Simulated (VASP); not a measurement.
# Settings for Al₂O₃: relaxation of the atoms

Al₂O₃, P1 (no. 1), 10 atoms in the cell. PBE, relaxation of the atoms; PAW potentials Al, O (PBE set). VASP 6.6.1.

Wanted: energy within 1 meV/atom; two shortest distances of each atom within 0.01 Å.

POSCAR:
```
Al2O3
1.0
    2.3802500000      1.3742379782      4.3318666667
   -2.3802500000      1.3742379782      4.3318666667
    0.0000000000     -2.7484759565      4.3318666667
Al O
4 6
Direct
    0.8715270000      0.8453750000      0.8417100000
    0.6445340000      0.6663720000      0.6366010000
    0.1525240000      0.1520610000      0.1416140000
    0.3652670000      0.3406120000      0.3561930000
    0.0476950000      0.7463580000      0.4450830000
    0.7631620000      0.4229590000      0.0560490000
    0.4354950000      0.0555210000      0.7559610000
    0.9612220000      0.2598310000      0.5418960000
    0.1994110000      0.5689120000      0.9757290000
    0.5591620000      0.9419980000      0.2491640000
```

The series start from Force threshold EDIFFG (eV/Å): -0.02; Electronic threshold EDIFF (eV): 1e-6; Relaxation method: conjugate gradient, POTIM 0.5; Mixing and least electronic steps: default. Each series keeps the choices made before it, and each single choice may use up half of a tolerance.

## Force threshold EDIFFG (eV/Å)

| Force threshold EDIFFG (eV/Å) | Energy less reference (meV/atom) | Two shortest distances of each atom, largest deviation (Å) |
|---|---|---|
| -0.1 | 0.1 | 0.003 |
| -0.05 | 0.0 | 0.001 |
| -0.03 | 0.0 | 0.001 |
| -0.02 | 0.0 | 0.000 |
| -0.01 | 0.0 | 0.000 |
| -0.005 | 0.0 | 0.000 |
| -0.002 (reference) | 0.0 | 0.000 |

Chosen: -0.1, the loosest value from which every tighter one stays within half of the tolerance.

## Electronic threshold EDIFF (eV)

| Electronic threshold EDIFF (eV) | Energy less reference (meV/atom) | Two shortest distances of each atom, largest deviation (Å) | SCF iterations |
|---|---|---|---|
| 0.001 | 0.0 | 0.000 | 42 |
| 0.0001 | 0.0 | 0.000 | 48 |
| 1e-5 | 0.0 | 0.000 | 60 |
| 1e-6 | 0.0 | 0.000 | 72 |
| 1e-7 (reference) | 0.0 | 0.000 | 81 |

Chosen: 0.001.

## Relaxation method

| Relaxation method | Energy less reference (meV/atom) | Two shortest distances of each atom, largest deviation (Å) | SCF iterations |
|---|---|---|---|
| conjugate gradient, POTIM 0.5 | 0.0 | 0.000 | 42 |
| conjugate gradient, POTIM 0.2 | 0.1 | 0.002 | 45 |
| conjugate gradient, POTIM 1.0 | 0.0 | 0.002 | 61 |
| quasi-Newton, POTIM 0.5 | -0.1 | 0.002 | 32 |
| quasi-Newton, POTIM 0.3, 10 steps kept | 0.0 | 0.002 | 31 |
| quasi-Newton, POTIM 0.5, at least 5 electronic steps | 0.1 | 0.001 | 32 |
| damped dynamics, POTIM 0.2, SMASS 0.4 | 0.0 | 0.003 | 78 |
| damped dynamics, POTIM 0.4, SMASS 0.8 | 0.0 | 0.002 | 47 |
| velocity quench, POTIM 0.1 | -0.1 | 0.002 | 34 |

Chosen: quasi-Newton, POTIM 0.3, 10 steps kept; it ran faster than the first row here, though the host's load varied.

## Mixing and least electronic steps

| Mixing and least electronic steps | Energy less reference (meV/atom) | Two shortest distances of each atom, largest deviation (Å) | SCF iterations |
|---|---|---|---|
| default | 0.0 | 0.000 | 31 |
| MAXMIX 40 | 0.0 | 0.001 | 30 |
| NELMIN 4 | 0.0 | 0.000 | 33 |
| NELMIN 4, MAXMIX 40 | 0.0 | 0.001 | 33 |
| ALGO Fast | 0.0 | 0.001 | 32 |

Chosen: default.

## All choices together

| Input | Energy less reference (meV/atom) | Two shortest distances of each atom, largest deviation (Å) |
|---|---|---|
| program defaults (naive) | 0.0 | 0.002 |
| chosen settings | 0.0 | 0.002 |
| reference settings throughout | 0.0 | 0.000 |

The tolerance is met.

## The input

INCAR:
```
SYSTEM = Al2O3
PREC = Normal ; ENCUT = 500
EDIFF = 0.001 ; ISMEAR = 0
SIGMA = 0.05 ; LREAL = .FALSE.
LASPH = .TRUE. ; NELM = 100
ALGO = Normal ; LWAVE = .FALSE.
LCHARG = .FALSE. ; IBRION = 1
NSW = 150 ; ISIF = 2
EDIFFG = -0.1 ; POTIM = 0.3
KPAR = 8 ; NFREE = 10
```

KPOINTS:
```
k-points
0
Gamma
  4 4 4
```

Commands:
```
cat potpaw_PBE.64/Al/POTCAR potpaw_PBE.64/O/POTCAR > POTCAR
mpirun -np 8 vasp_std > vasp.out
```

The naive input happens to agree within the tolerance here, in 138 s.

Limits: the start was distorted on purpose (atoms moved at random), so the space group given is the start's and not the crystal's.

The chosen input took VASP 6.6.1 63 s on 8 cores (Intel Xeon Platinum 8259CL @ 2.50GHz (Skylake/Cascade Lake)), a shared host.

## An input that fails: ionic step far too long

VASP's message: internal error in: us.F  at line: 1398 internal ERROR SETYLM_AUG: -15 35 1889 41 -16 34 34 If you are not a developer, you should not encounter this problem. Please submit a bug report.

Changes against the starting input:
```
- NELM = 100
- IBRION = 2
- NSW = 150
- POTIM = 0.5
+ NELM = 60
+ IBRION = 3
+ NSW = 30
+ POTIM = 5.0
+ SMASS = 0.4
```
